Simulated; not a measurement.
# Formation energy of MnPt3

Level of theory: DFT, r²SCAN, scalar-relativistic, collinear spin; plane waves to 500 eV with PAW datasets, Γ-centred 8×8×8 mesh, 0.05 eV Gaussian smearing; PAW files: the program's generated set soft_2.

The chain of runs began from a cell as deposited in COD, expanded in volume.

It takes space group Pm-3m (No. 221, cubic). The conventional cell has a = 3.907 Å, b = 3.907 Å, c = 3.907 Å, α = 90.00°, β = 90.00°, γ = 90.00°. Mn (site symmetry m-3m) is surrounded by 12 Pt at 2.76 Å. Pt (site symmetry 4/mmm) has 4 Mn at 2.76 Å and 8 Pt at 2.76 Å as nearest neighbours. (Neighbours are counted to 15 % beyond the shortest distance.)

The elements were computed in their standard states with the same datasets, cutoff and functional. The compound's run is ferromagnetic, with site spin moments Mn 4.05; Pt 0.12 μB. Absolute energies hang on the potentials; compare differences alone.

Energy of the relaxed cell (4 atoms, smearing extrapolated to zero): -41516.424 eV. Elements, in eV/atom: Mn -3903.879, Pt -12536.783.

Question: What is the formation energy?

Answer: [-41516.424 − (1 × -3903.879 + 3 × -12536.783)] / 4 = -0.55 eV/atom, or -53 kJ per mole of atoms.

The value is for 0 K, without zero-point energy. A negative value shows stability against the elements alone, not against other compounds or structures.

No spin–orbit coupling, a notable omission for heavy elements. The run wasn't fully tested for a lower electronic state. Site moments are of spin, integrated over atomic spheres. No antiparallel order was tried.

Time and hardware: the run behind this (4 atoms in its input, 2 SCF iterations) needed 28 s on 4 threads of Arm Neoverse V2, with a peak memory of 0.71 GiB. The command was `dft run input.yaml --threads 4 --pin off --max-ram 7168MiB --backend cpu --events-out ev --progress --plain --runs-dir out`. The host was shared with other jobs. The program was a development build.
